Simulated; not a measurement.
SCF questions for Ni

System: Ni, a measured crystal structure (space group Fm-3m); the cell holds 1 atom. The computed pressure is over 10 GPa in size, so the cell is far from the computed equilibrium volume. Source: COD entry 2102299; the sample's temperature and pressure aren't taken into account, and it need not be the stable phase.

```yaml
crystal:
  lattice:
    - [0.00000, 1.77045, 1.77045]
    - [1.77045, 0.00000, 1.77045]
    - [1.77045, 1.77045, 0.00000]
  atoms:
    - { symbol: Ni, position: [0.00000, 0.00000, 0.00000] }
```

Site labels below count the atoms in this order, from 1.

Method: DFT, r2SCAN, PAW, plane waves, scalar-relativistic (development build ahead of 0.2.0).

- Plane-wave cutoff: 500 eV
- k-point mesh: 14×14×14 (Γ-centred)
- Occupations: Fermi–Dirac smearing, 0.1 eV
- Valence electrons: 18
- Spin: collinear, starting moments Ni1 2.00 μB

Site moments are integrals over atomic spheres and don't add up to the total.

The starting density is a sum of atomic densities. β is the mixing step of the charge; the magnetisation has a step of its own, which the program sets unless it is named.

r2SCAN tends to overstate moments and magnetic energies in itinerant metals. With one magnetic atom in the cell its copies can only be parallel; orders in a larger cell may lie lower. Only one magnetic start was run, with no search, so the state need not be the lowest.

Default run: converged in 15 iterations, spin-polarised, site moments Ni1 0.83 μB, total 0.76 μB per cell, no gap on the k-mesh. The search for lower states is off, and runs that name a mixer don't switch to direct minimisation.

(1) Outcome with linear mixing, β 0.3, no preconditioner (limit 100 iterations)?

(2) What happens with cutoff 30 eV (limit 100 iterations)?

(3) Change to 0 bands beyond the filled ones (limit 100 iterations). Does it converge, and to what?

(4) What happens with Anderson, β 1.0, backtracking line search (limit 100 iterations)?

(5) Change to Broyden, β 1.0, history 8, no preconditioner (limit 100 iterations). Does it converge, and to what?

(6) Rank these settings by the iterations they needed, fewest first.
A. default SCF settings
B. linear mixing, β 0.3, no preconditioner
C. Broyden, β 1.0, history 8, no preconditioner
D. Anderson, β 0.02, history 12, no preconditioner

Answers

(1) Converged in 37 iterations: the same free energy.

(2) Input refused. inconsistent input (basis.ecutwfc, kpoints): the smallest per-k basis holds n_pw = 1 plane waves (k-point 0, counted from 0 among those solved) but the deck needs at least 10 band(s) per channel, and no run solves more bands than the smallest per-k basis has plane waves [...]

(3) Input refused. inconsistent input (scf.n_extra_bands): n_bands = 9 cannot host the net starting moment |Σ_I m_I| = 2.0000 μB: with N_el = 18 the majority spin channel must hold (N_el + |M|)/2 = 10.0000 electrons at no more than one per band — at least 10 bands (9 bands cap the reachable moment at 2·n_bands − N_el = 0.0000 μB) [...]

(4) Converged in 14 iterations: the same free energy.

(5) Converged in 14 iterations: the same free energy.

(6) C (14), A (15), D (24), B (37).
